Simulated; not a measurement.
# GeSe2: further runs on the relaxed cell

The task, for GeSe2: relax it again with other functionals.

Method: DFT PBE, scalar-relativistic, plane waves, PAW.

1 further run of the same task is left out (set aside as unsound or not needed).

### Step 1. The starting structure

Symmetry: I-42d, No. 122, tetragonal system. Conventional cell: a = 6.042 Å, b = 6.042 Å, c = 9.703 Å, α = 90.00°, β = 90.00°, γ = 90.00°. Ge (site symmetry -4) has 4 Se at 2.40 Å as nearest neighbours. Se (site symmetry 2) is surrounded by 2 Ge at 2.40 Å.

As a file:

```cif
data_structure
_symmetry_space_group_name_H-M 'I-42d'
_symmetry_Int_Tables_number 122
_cell_length_a 6.0424
_cell_length_b 6.0424
_cell_length_c 9.7028
_cell_angle_alpha 90.000
_cell_angle_beta 90.000
_cell_angle_gamma 90.000
_cell_volume 354.26
loop_
_atom_site_label
_atom_site_type_symbol
_atom_site_symmetry_multiplicity
_atom_site_Wyckoff_symbol
_atom_site_fract_x
_atom_site_fract_y
_atom_site_fract_z
_atom_site_occupancy
Ge1 Ge 4 a 0.00000 0.50000 0.25000 1
Se1 Se 8 d 0.25000 0.26503 0.37500 1
```

It goes back to an entry of the Materials Project, which need not be the stable form.

It is the result of an earlier relaxation at this level (volume 29.52 Å³/atom; gap on the mesh: 1.63 eV).

### Step 2. The cell under LDA

File input.yaml:

```yaml
crystal:
  lattice:
    - [-3.0212119839, 3.0212119839, 4.8514229674]
    - [3.0212119839, -3.0212119839, 4.8514229674]
    - [3.0212119839, 3.0212119839, -4.8514229674]
  atoms:
    - { symbol: Ge, position: [0.75, 0.25, 0.5] }
    - { symbol: Ge, position: [0.0, 0.0, 0.0] }
    - { symbol: Se, position: [0.6400250776, 0.625, 0.5150250776] }
    - { symbol: Se, position: [0.375, 0.8900250776, 0.0150250776] }
    - { symbol: Se, position: [0.875, 0.3599749224, 0.9849749224] }
    - { symbol: Se, position: [0.1099749224, 0.125, 0.4849749224] }
basis:
  ecutwfc: 420
kpoints:
  mp_grid: { grid: [6, 6, 6] }
hamiltonian:
  xc: lda
scf:
  occupations: { method: gaussian, width: 0.02 }
output:
  forces: true
  stress: true
  eigenvalues: true
relax:
  adjacent_minimum: "off"
  f_tol: 0.005
  max_steps: 50
  cell: { stress_tol: 0.05 }
```

Started as:

```bash
dft run input.yaml --threads 1 --pin off --max-ram 2560MiB --backend cpu --events-out ev --progress --plain --runs-dir out
```

Standard output:

```text
Warning: RAYON_NUM_THREADS=1 ignored (pool sized by the plan → 1); use --threads N
Engine: dft, x86_64-unknown-linux-gnu
Pseudopotentials: kind: paw
Pseudopotential: Ge, paw, valence charge 14, recommended cutoff 420 eV (normal), Ge.paw
Pseudopotential: Se, paw, valence charge 16, recommended cutoff 420 eV (normal), Se.paw
Functional definition: SPW92
  exchange = slater_x
  correlation = pw_c
Crystal: 6 atoms, lattice volume = 177.130 Å³
Basis set: ecut = 420 eV, 3441 PW (Γ)
Bands: 56, of which v1, the nominal top of the filled ones, is band 46 counted from 1 (45 counted from 0)
Symmetry: 8 space group operations
Space group: I-42d (ITA 122), of the structure as read, at distance tolerance 5.6e-5 Å
k-points: 30 of 216 (time reversal used)
Non-local potential: Ge, projectors of the file, l = 0: 2, l = 1: 2, l = 2: 3, l = 3: 1
Non-local potential: Se, projectors of the file, l = 0: 2, l = 1: 2, l = 2: 3, l = 3: 1
PAW form: soft (Blöchl's): semilocal exchange-correlation on the pseudo side does not see the compensation charge
PAW frozen core: Ge, regenerated for the run's functional, and the local potential with it (the file was generated under x = pbe(κ = 0.804, μ = 0.2195149727645171), c = pbe(β = 0.06672455060314922))
PAW frozen core: Se, regenerated for the run's functional, and the local potential with it (the file was generated under x = pbe(κ = 0.804, μ = 0.2195149727645171), c = pbe(β = 0.06672455060314922))
PAW one-centre angular grid: Ge, 590 points (default); XC on 64 Gauss nodes
PAW one-centre angular grid: Se, 590 points (default); XC on 64 Gauss nodes
Initial density: superposition of atomic densities (neutral atoms: chi_scale 0, normalization atom), corrected by the library's trained network
Initial wavefunctions: pseudopotential atomic-orbital guess
Functional: x = slater, c = lda
SCF iter   1: F=—  HF=-29965.436534 eV  |F-HF|=—  |Δ(HF+E_count)|=         —  Δρ=4.71e-3  dr2=3.14e-2  ethr=1.77e-3  ⟨swp⟩=6.1  Hψ=6185  notcnv=0  defer=1
preconditioner: auto → Resta (q_TF=auto, 2.446 Å⁻¹)  ε∞=3.5  [insulator: Δε(μ)=1.450 eV  Ē_g=9.972 eV  σ=0.020 eV  W_gap=1.00  n_scr=50 (ndim 8)  ℏωp=15.8 eV  f_vac=0.169  D(μ)=0.00/eV (n_scr^D=0)  ε∞_Penn≈3.5]
SCF iter   2: F=—  HF=-29965.427372 eV  |F-HF|=—  |Δ(HF+E_count)|=   9.16e-3  Δρ=2.58e-3  dr2=6.09e-3  ethr=3.42e-5  ⟨swp⟩=2.6  Hψ=2198  notcnv=0  defer=90
SCF iter   3: F=—  HF=-29965.426780 eV  |F-HF|=—  |Δ(HF+E_count)|=   5.92e-4  Δρ=6.19e-4  dr2=6.51e-4  ethr=6.62e-6  ⟨swp⟩=2.0  Hψ=2577  notcnv=0  defer=90
SCF iter   4: F=—  HF=-29965.426602 eV  |F-HF|=—  |Δ(HF+E_count)|=   1.78e-4  Δρ=2.22e-4  dr2=1.13e-4  ethr=7.07e-7  ⟨swp⟩=2.1  Hψ=2361  notcnv=0  defer=90
SCF iter   5: F=—  HF=-29965.426617 eV  |F-HF|=—  |Δ(HF+E_count)|=   1.49e-5  Δρ=5.96e-5  dr2=1.06e-5  ethr=1.23e-7  ⟨swp⟩=2.0  Hψ=2370  notcnv=0  defer=90
SCF iter   6: F=—  HF=-29965.426661 eV  |F-HF|=—  |Δ(HF+E_count)|=   4.41e-5  Δρ=1.95e-5  dr2=1.03e-6  ethr=1.16e-8  ⟨swp⟩=2.0  Hψ=2923  notcnv=0  defer=90
SCF iter   7: F=-29965.426661 eV  HF=-29965.426661 eV  |F-HF|=6.92e-9  |Δ(HF+E_count)|=   2.81e-7  Δρ=5.05e-6  dr2=4.62e-8  ethr=1.09e-10  ⟨swp⟩=7.6  Hψ=7567  notcnv=0
SCF 1 converged in 7 iterations: F = -29965.426661 eV  dr2 = 4.62e-8
relax step   1: F+E_penalty+E_count = -29965.42666115 eV  Δ(F+E_penalty+E_count) = +0.000e0 eV  max|allowed force component| = 3.114e-1 eV/Å  Δτ_max = 0.0000 Å  P = -3.517 GPa  Ω = 177.130 Å³  (7 SCF iters, dr2 threshold 1.00e-7 eV, accepted)
Crystal: 6 atoms, lattice volume = 153.802 Å³
Basis set: ecut = 420 eV, 3039 PW (Γ)
Initial density: handed on by an earlier stage of this run
Initial wavefunctions: those handed on with the density
iter 1 solved again at ethr=1.19e-4 eV; its pass at ethr=3.10e-3 eV (dr2=1.09e-1 eV) is discarded
SCF iter   1: F=—  HF=-29965.678662 eV  |F-HF|=—  |Δ(HF+E_count)|=         —  Δρ=7.84e-3  dr2=1.11e-1  ethr=1.19e-4  ⟨swp⟩=2.2  Hψ=7517  notcnv=0
preconditioner: auto → Resta (q_TF=auto, 2.504 Å⁻¹)  ε∞=3.7  [insulator: Δε(μ)=1.162 eV  Ē_g=10.359 eV  σ=0.020 eV  W_gap=1.00  n_scr=34 (ndim 8)  ℏωp=16.9 eV  f_vac=0.061  D(μ)=0.00/eV (n_scr^D=0)  ε∞_Penn≈3.7]
SCF iter   2: F=—  HF=-29965.649964 eV  |F-HF|=—  |Δ(HF+E_count)|=   2.87e-2  Δρ=4.20e-3  dr2=2.52e-2  ethr=1.19e-4  ⟨swp⟩=3.1  Hψ=2402  notcnv=0
SCF iter   3: F=—  HF=-29965.642749 eV  |F-HF|=—  |Δ(HF+E_count)|=   7.21e-3  Δρ=1.12e-3  dr2=1.98e-3  ethr=2.74e-5  ⟨swp⟩=3.0  Hψ=2860  notcnv=0
SCF iter   4: F=—  HF=-29965.641903 eV  |F-HF|=—  |Δ(HF+E_count)|=   8.46e-4  Δρ=3.55e-4  dr2=2.27e-4  ethr=2.15e-6  ⟨swp⟩=2.0  Hψ=2760  notcnv=0
SCF iter   5: F=—  HF=-29965.641941 eV  |F-HF|=—  |Δ(HF+E_count)|=   3.78e-5  Δρ=1.03e-4  dr2=1.81e-5  ethr=2.47e-7  ⟨swp⟩=2.0  Hψ=2459  notcnv=0
SCF iter   6: F=-29965.641948 eV  HF=-29965.641948 eV  |F-HF|=2.36e-7  |Δ(HF+E_count)|=   7.18e-6  Δρ=1.73e-5  dr2=4.37e-7  ethr=6.52e-10  ⟨swp⟩=3.3  Hψ=6518  notcnv=0
SCF 2 converged in 6 iterations: F = -29965.641948 eV  dr2 = 4.37e-7
relax step   2: F+E_penalty+E_count = -29965.64194821 eV  Δ(F+E_penalty+E_count) = -2.153e-1 eV  max|allowed force component| = 2.509e-2 eV/Å  Δτ_max = 0.1149 Å  P = +0.004 GPa  Ω = 153.802 Å³  energy of the carried Pulay correction = +4.046e-3 eV  (6 SCF iters, dr2 threshold 6.00e-7 eV, accepted)
Crystal: 6 atoms, lattice volume = 154.383 Å³
iter 1 solved again at ethr=4.44e-7 eV; its pass at ethr=3.10e-3 eV (dr2=4.09e-4 eV) is discarded
SCF iter   1: F=—  HF=-29965.645670 eV  |F-HF|=—  |Δ(HF+E_count)|=         —  Δρ=5.81e-4  dr2=5.17e-4  ethr=4.44e-7  ⟨swp⟩=3.0  Hψ=7671  notcnv=0
preconditioner: auto → Resta (q_TF=auto, 2.503 Å⁻¹)  ε∞=3.7  [insulator: Δε(μ)=1.200 eV  Ē_g=10.353 eV  σ=0.020 eV  W_gap=1.00  n_scr=34 (ndim 8)  ℏωp=16.9 eV  f_vac=0.079  D(μ)=0.00/eV (n_scr^D=0)  ε∞_Penn≈3.7]
SCF iter   2: F=—  HF=-29965.645558 eV  |F-HF|=—  |Δ(HF+E_count)|=   1.12e-4  Δρ=3.09e-4  dr2=1.25e-4  ethr=4.44e-7  ⟨swp⟩=2.0  Hψ=1930  notcnv=0
SCF iter   3: F=—  HF=-29965.645570 eV  |F-HF|=—  |Δ(HF+E_count)|=   1.24e-5  Δρ=7.55e-5  dr2=1.04e-5  ethr=1.36e-7  ⟨swp⟩=2.1  Hψ=2504  notcnv=0
SCF iter   4: F=—  HF=-29965.645566 eV  |F-HF|=—  |Δ(HF+E_count)|=   4.03e-6  Δρ=2.51e-5  dr2=1.16e-6  ethr=1.14e-8  ⟨swp⟩=2.0  Hψ=3060  notcnv=0
SCF iter   5: F=-29965.645566 eV  HF=-29965.645566 eV  |F-HF|=2.40e-8  |Δ(HF+E_count)|=   3.53e-8  Δρ=8.56e-6  dr2=1.20e-7  ethr=4.12e-10  ⟨swp⟩=5.3  Hψ=6518  notcnv=0
SCF 3 converged in 5 iterations: F = -29965.645566 eV  dr2 = 1.20e-7
relax step   3: F+E_penalty+E_count = -29965.64556647 eV  Δ(F+E_penalty+E_count) = -3.618e-3 eV  max|allowed force component| = 1.361e-2 eV/Å  Δτ_max = 0.0031 Å  P = +0.023 GPa  Ω = 154.383 Å³  energy of the carried Pulay correction = +3.939e-3 eV  (5 SCF iters, dr2 threshold 3.79e-7 eV, accepted)
[... 11 lines left out ...]
relax step   4: F+E_penalty+E_count = -29965.65447069 eV  Δ(F+E_penalty+E_count) = -8.904e-3 eV  max|allowed force component| = 4.310e-2 eV/Å  Δτ_max = 0.0231 Å  P = +0.038 GPa  Ω = 153.526 Å³  energy of the carried Pulay correction = +4.098e-3 eV  (6 SCF iters, dr2 threshold 1.86e-7 eV, accepted)
[... 11 lines left out ...]
relax step   5: F+E_penalty+E_count = -29965.65896811 eV  Δ(F+E_penalty+E_count) = -4.497e-3 eV  max|allowed force component| = 1.998e-2 eV/Å  Δτ_max = 0.0369 Å  P = -0.001 GPa  Ω = 151.427 Å³  energy of the carried Pulay correction = +4.491e-3 eV  (6 SCF iters, dr2 threshold 1.16e-7 eV, accepted)
[... 10 lines left out ...]
relax step   6: F+E_penalty+E_count = -29965.65929006 eV  Δ(F+E_penalty+E_count) = -3.219e-4 eV  max|allowed force component| = 3.413e-3 eV/Å  Δτ_max = 0.0072 Å  P = +0.007 GPa  Ω = 150.875 Å³  energy of the carried Pulay correction = +4.595e-3 eV  (6 SCF iters, dr2 threshold 2.49e-8 eV, accepted)
Initial wavefunctions: pseudopotential atomic-orbital guess (no wavefunctions were taken with the density)
iter 1 solved again at ethr=6.37e-8 eV; its pass at ethr=3.10e-3 eV (dr2=5.86e-5 eV) is discarded
SCF iter   1: F=—  HF=-29965.655104 eV  |F-HF|=—  |Δ(HF+E_count)|=         —  Δρ=2.62e-4  dr2=5.35e-6  ethr=6.37e-8  ⟨swp⟩=3.0  Hψ=9949  notcnv=0
preconditioner: auto → Resta (q_TF=auto, 2.512 Å⁻¹)  ε∞=3.7  [insulator: Δε(μ)=1.036 eV  Ē_g=10.353 eV  σ=0.020 eV  W_gap=1.00  n_scr=34 (ndim 8)  ℏωp=17.1 eV  f_vac=0.048  D(μ)=0.00/eV (n_scr^D=0)  ε∞_Penn≈3.7]
SCF iter   2: F=—  HF=-29965.655211 eV  |F-HF|=—  |Δ(HF+E_count)|=   1.08e-4  Δρ=1.42e-4  dr2=3.41e-6  ethr=5.81e-9  ⟨swp⟩=2.0  Hψ=3060  notcnv=0
SCF iter   3: F=—  HF=-29965.655233 eV  |F-HF|=—  |Δ(HF+E_count)|=   2.15e-5  Δρ=4.23e-5  dr2=3.25e-7  ethr=3.70e-9  ⟨swp⟩=2.6  Hψ=2215  notcnv=0
SCF iter   4: F=—  HF=-29965.655235 eV  |F-HF|=—  |Δ(HF+E_count)|=   1.80e-6  Δρ=4.04e-6  dr2=1.52e-8  ethr=3.54e-10  ⟨swp⟩=2.0  Hψ=2393  notcnv=0
SCF iter   5: F=—  HF=-29965.655235 eV  |F-HF|=—  |Δ(HF+E_count)|=   8.39e-9  Δρ=1.81e-6  dr2=1.25e-9  ethr=1.65e-11  ⟨swp⟩=2.0  Hψ=3058  notcnv=0
SCF iter   6: F=-29965.655235 eV  HF=-29965.655235 eV  |F-HF|=3.64e-11  |Δ(HF+E_count)|=   4.05e-9  Δρ=2.35e-7  dr2=3.00e-11  ethr=1.00e-12  ⟨swp⟩=2.9  Hψ=7249  notcnv=0
SCF 7 converged in 6 iterations: F = -29965.655235 eV  dr2 = 3.00e-11
relax step   7: F+E_penalty+E_count = -29965.65523478 eV  Δ(F+E_penalty+E_count) = +4.055e-3 eV  max|allowed force component| = 3.833e-3 eV/Å  Δτ_max = 0.0000 Å  P = +0.001 GPa  Ω = 150.875 Å³  stress off target by 3.55e-3 GPa  SCF on the basis re-selected at this cell (its energy is not comparable with the rows above)  (6 SCF iters)
basis re-selected at this cell: Δ(F+E_penalty+E_count) = +4.055e-3 eV, ΔP = -0.005 GPa vs the last step (what re-selecting the basis moved, of the pressure what is left beyond the Pulay correction that the steps carried, after the strain that the cell walked since its last selection, with what the two solves' SCF thresholds leave and, on support functions, any second-order correction that the steps lacked; it is no measure of the basis error at this ecutwfc). This SCF's stress stands 3.55e-3 GPa from its target on what of the cell is left free (relax.cell.stress_tol is 5.00e-2 GPa) and its largest allowed force component is 3.83e-3 eV/Å (relax.f_tol is 5.00e-3 eV/Å): within both
SCF converged after 6 iterations
Free energy (F): -29965.655235 eV
Harris-Foulkes:  -29965.655235 eV  (|F-HF|=3.64e-11)
Internal energy: -29965.655235 eV  (E = F + TS)
E sigma→0 (E₀):  -29965.655235 eV
Fermi energy:    7.428212 eV
--- Per-component energies (eV) ---
  E_band       = -1952.329886
  E_kinetic    = 699.209529
  E_local      = -15387.807794  (includes V_loc(G=0)·N_el)
  E_nonlocal   = -1510.105151
  E_hartree    = 7276.669490
  E_xc         = -564.028730
  E_vxc        = -523.265388  (∫ρ·V_xc dr)
  E_paw        = -11192.607587  (= ΣΔE_a)
  E_vpaw       = 216.301233  (= ΣTr[D̂ρ^β])
  E_aug_tail   = -0.001868  (compensation charges beyond the density's cutoff)
  E_ewald      = -9299.669226
  E_core_change = 12.686102  (= ΣΔE_core)
  E_smearing   = -0.000000  (= −TS)
  E_closure    = 0.000000  (closes the sum)
  Σ components = -29965.655235   (vs F -29965.655235, Δ=0.00e0)
--- Forces (eV/Å), atoms counted from 1 ---
  atom   1  Ge     0.00000000    -0.00000000    -0.00000000
  atom   2  Ge     0.00000000     0.00000000    -0.00000000
  atom   3  Se    -0.00000000    -0.00383336     0.00000000
  atom   4  Se    -0.00383336    -0.00000000     0.00000000
  atom   5  Se     0.00383336    -0.00000000     0.00000000
  atom   6  Se     0.00000000     0.00383336     0.00000000
  max |Σ_I F_I| component: 3.56e-17 eV/Å
--- Stress (GPa, compression-positive) ---
        0.003551       0.000000       0.000000
        0.000000       0.003551      -0.000000
        0.000000      -0.000000      -0.002872
  P = ⅓ Tr σ = 0.0014 GPa (0.014 kbar)
--- Band table (eV; the first three rows and the last of 30) ---
  k-point 0: bands = ["-40.6903", "-40.6899", "-40.6897", "-40.6897", "-40.6878", "-40.6876", "-40.6876", "-40.6874", "-40.5432", "-40.5428", "-40.5428", "-40.5427", "-40.4951", "-40.4950", "-40.4947", "-40.4947", "-40.4645", "-40.4644", "-40.4644", "-40.4644", "-18.1803", "-18.1699", "-18.1699", "-18.1668", "-18.1536", "-18.1536", "-18.1352", "-18.1307", "-18.1299", "-18.1253", "-7.8157", "-5.6298", "-5.6298", "-5.3337", "-2.4330", "0.3136", "2.2581", "2.2581", "2.7831", "2.9809", "4.1579", "4.5895", "4.5895", "6.6236", "6.6236", "6.9102", "8.3527", "8.5897", "8.7774", "11.0441", "11.0441", "11.3078", "12.9769", "12.9769", "13.9299", "14.6516"]
  k-point 1: bands = ["-40.6902", "-40.6899", "-40.6897", "-40.6897", "-40.6878", "-40.6876", "-40.6876", "-40.6874", "-40.5431", "-40.5428", "-40.5428", "-40.5427", "-40.4951", "-40.4950", "-40.4948", "-40.4948", "-40.4646", "-40.4645", "-40.4644", "-40.4644", "-18.1799", "-18.1713", "-18.1687", "-18.1656", "-18.1547", "-18.1546", "-18.1345", "-18.1303", "-18.1300", "-18.1256", "-7.6607", "-5.8257", "-5.7208", "-5.3824", "-2.2259", "0.0870", "2.1487", "2.4091", "2.9464", "3.2059", "4.3429", "4.6878", "4.6967", "5.7205", "6.4666", "6.5583", "8.7621", "8.9919", "9.7115", "10.8839", "11.1211", "11.6573", "12.3655", "12.8099", "14.1738", "14.7992"]
  k-point 2: bands = ["-40.6901", "-40.6899", "-40.6898", "-40.6898", "-40.6878", "-40.6877", "-40.6875", "-40.6874", "-40.5430", "-40.5428", "-40.5428", "-40.5427", "-40.4950", "-40.4949", "-40.4948", "-40.4948", "-40.4646", "-40.4646", "-40.4644", "-40.4643", "-18.1787", "-18.1739", "-18.1656", "-18.1633", "-18.1573", "-18.1572", "-18.1329", "-18.1305", "-18.1292", "-18.1265", "-7.2403", "-6.2279", "-5.8590", "-5.5784", "-1.7803", "-0.5179", "2.3371", "2.6206", "2.8174", "3.7679", "4.1716", "4.8943", "5.3004", "5.5936", "6.1274", "6.5297", "8.7669", "8.8765", "10.3238", "11.0744", "11.2109", "11.5598", "11.6969", "13.0164", "14.3438", "14.3898"]
  k-point 29: bands = ["-40.6901", "-40.6901", "-40.6897", "-40.6897", "-40.6876", "-40.6876", "-40.6876", "-40.6876", "-40.5429", "-40.5429", "-40.5428", "-40.5428", "-40.4951", "-40.4951", "-40.4947", "-40.4947", "-40.4645", "-40.4645", "-40.4644", "-40.4644", "-18.1735", "-18.1735", "-18.1724", "-18.1724", "-18.1509", "-18.1509", "-18.1339", "-18.1339", "-18.1268", "-18.1268", "-6.8719", "-6.8719", "-5.6839", "-5.6839", "-1.0097", "-1.0097", "2.9939", "2.9939", "3.9491", "3.9491", "4.5895", "4.5895", "4.6872", "4.6872", "6.1588", "6.1588", "7.9465", "7.9465", "9.1379", "9.1379", "10.8854", "10.8854", "12.8496", "12.8496", "13.7824", "13.7824"]
--- Relaxed structure (6 steps of the walk, 6 accepted, 1 SCFs on fresh bases) ---
  F+E_penalty+E_count = -29965.65523478 eV   max|allowed force component| = 3.833e-3 eV/Å   (the final SCF, on the basis selected at the relaxed cell)
  cell:  # Å, volume = 150.8753 Å³
    - [-2.7666017955569937, 2.7666017955569937, 4.92793415832692]
    - [2.7666017955569937, -2.7666017955569937, 4.92793415832692]
    - [2.7666017955569937, 2.7666017955569937, -4.92793415832692]
  atoms:
    - { symbol: Ge, position: [0.75, 0.24999999999999997, 0.49999999999999994] }
    - { symbol: Ge, position: [6.100676493564332e-19, 2.7702187287672956e-34, 6.100676493564335e-19] }
    - { symbol: Se, position: [0.6103881981086055, 0.625, 0.48538819810860545] }
    - { symbol: Se, position: [0.37500000000000006, 0.8603881981086056, -0.014611801891394632] }
    - { symbol: Se, position: [0.8750000000000002, 0.3896118018913946, 1.0146118018913945] }
    - { symbol: Se, position: [0.1396118018913946, 0.125, 0.5146118018913945] }
```

Wall time 4.1 min (1 thread of AMD EPYC (Zen 3), shared host); peak memory 0.55 GiB.

The steps of the relaxation:

| step | E - E(step 1) (eV/cell) | largest force component (eV/Å) | pressure (GPa) | volume (Å³) |
| --- | --- | --- | --- | --- |
| 1 | 0.0000 | 0.3114 | -3.52 | 177.13 |
| 2 | -0.2153 | 0.0251 | 0.00 | 153.80 |
| 3 | -0.2189 | 0.0136 | 0.02 | 154.38 |
| 4 | -0.2278 | 0.0431 | 0.04 | 153.53 |
| 5 | -0.2323 | 0.0200 | 0.00 | 151.43 |
| 6 | -0.2326 | 0.0034 | 0.01 | 150.88 |
| 7 | -0.2286 | 0.0038 | 0.00 | 150.88 |

Step 1 is the start. Step 7 repeats the geometry before it on a plane-wave basis chosen anew for that cell, so its energy need not be comparable with the rows above.

Lengths and angles in the start's conventional setting:

|  | before | after | change |
| --- | --- | --- | --- |
| a (Å) | 6.042 | 5.533 | -8.4 % |
| b (Å) | 6.042 | 5.533 | -8.4 % |
| c (Å) | 9.703 | 9.856 | +1.6 % |
| volume (Å³/atom) | 29.52 | 25.15 | -14.8 % |
| shortest distance (Å) | 2.402 | 2.361 | -1.7 % |
| space group (0.01 Å) | I-42d | I-42d | same |

Forces and stress were held to the start's 8 operations: a distortion of lower symmetry was not tested.

### Step 3. Variant: occupations.method tetrahedron_uncorrected, width left out

File input.yaml:

```yaml
crystal:
  lattice:
    - [-2.7666017956, 2.7666017956, 4.9279341583]
    - [2.7666017956, -2.7666017956, 4.9279341583]
    - [2.7666017956, 2.7666017956, -4.9279341583]
  atoms:
    - { symbol: Ge, position: [0.75, 0.25, 0.5] }
    - { symbol: Ge, position: [0.0, 0.0, 0.0] }
    - { symbol: Se, position: [0.6103881981, 0.625, 0.4853881981] }
    - { symbol: Se, position: [0.375, 0.8603881981, -0.0146118019] }
    - { symbol: Se, position: [0.875, 0.3896118019, 1.0146118019] }
    - { symbol: Se, position: [0.1396118019, 0.125, 0.5146118019] }
basis:
  ecutwfc: 420
kpoints:
  mp_grid: { grid: [6, 6, 6] }
hamiltonian:
  xc: lda
scf:
  occupations: { method: tetrahedron_uncorrected }
output:
  forces: true
  eigenvalues: true
  stress: true
```

Started as:

```bash
dft run input.yaml --threads 1 --pin off --max-ram 2560MiB --backend cpu --events-out ev --progress --plain --runs-dir out
```

Standard output (excerpt; [...] marks lines left out):

```text
Warning: RAYON_NUM_THREADS=1 ignored (pool sized by the plan → 1); use --threads N
[...]
Pseudopotentials: kind: paw
Pseudopotential: Ge, paw, valence charge 14, recommended cutoff 420 eV (normal), Ge.paw
Pseudopotential: Se, paw, valence charge 16, recommended cutoff 420 eV (normal), Se.paw
Functional definition: SPW92
[...]
Crystal: 6 atoms, lattice volume = 150.875 Å³
Basis set: ecut = 420 eV, 2993 PW (Γ)
[...]
  atom   3  Se    -0.00000000    -0.00383917     0.00000000
  atom   4  Se    -0.00383917     0.00000000    -0.00000000
  atom   5  Se     0.00383917    -0.00000000    -0.00000000
  atom   6  Se    -0.00000000     0.00383917    -0.00000000
[...]
--- Stress (GPa, compression-positive) ---
        0.003560       0.000000       0.000000
        0.000000       0.003560      -0.000000
        0.000000      -0.000000      -0.002842
  P = ⅓ Tr σ = 0.0014 GPa (0.014 kbar)
--- Band table (eV; the first three rows and the last of 30) ---
[...]
```

Run time: 25 s. Hardware: 1 thread of AMD EPYC (Zen 3), shared host; peak memory 0.49 GiB.

| run | ending | energy change | pressure (GPa) | gap (eV) | force (eV/Å) | cycles | time |
| --- | --- | --- | --- | --- | --- | --- | --- |
| step 2 | converged | 0 | 0.0 | 1.04 | 0.00 | - | 4.1 min |
| variant | converged | 0.0 meV/atom (σ→0) | 0.0 | 1.04 | 0.00 | 7 | 25 s |

The changed input (smearing) leaves the energy the same to the digits printed.

(Part 1 of 3 ends here.)
